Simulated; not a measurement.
**Structures of Ag$_{2}$S: which is lowest?**

Plane-wave DFT with scalar-relativistic PAW potentials, cutoff 420 eV, Γ-centred meshes chosen by cell and gap, Gaussian smearing with energies taken to zero width. Every cell was relaxed (cell and atoms) in a run of its own, within the symmetry of its start. Functional: PBEsol.

Relaxed structures (starts from databases or built by putting these elements on another compound's sites):
A. Cmcm, 6 atoms in the computed cell, a = 4.655 Å, b = 6.922 Å, c = 7.219 Å; sites (symmetry × multiplicity) Ag 2/m.. × 4 + m2m × 4, S m2m × 4; start: database
B. Fm-3m, 3 atoms in the computed cell, a = 6.090 Å; sites (symmetry × multiplicity) Ag -43m × 8, S m-3m × 4; start: database

Task: Rank them by energy. Could pressure change the order?

Result:
| structure | group | E − E(lowest) (meV/atom) | V (Å³/atom) | gap on mesh (eV) |
| --- | --- | --- | --- | --- |
| A | Cmcm | 0.0 | 19.38 | 0.96 |
| B | Fm-3m | 57 | 18.82 | 0.00 |

A is lowest, 57 meV/atom under B. The two lowest differ in volume by under 3 %, too little for a first-order estimate of what pressure does to that pair (other pairs aren't weighed here); with rigid cells even 3 % in favour of the higher one would need about 16 GPa. Other structures may lie lower than all of these, and vibrations aren't counted.

Of two timed runs behind this (PBEsol cell relaxation; inputs of 3 to 6 atoms), the shorter needed 27 s of wall time and the longer 34 s, on one thread of Intel Xeon Platinum 8375C (Ice Lake), where recorded. Some hosts were shared, so the times are rough. The program was a development build.
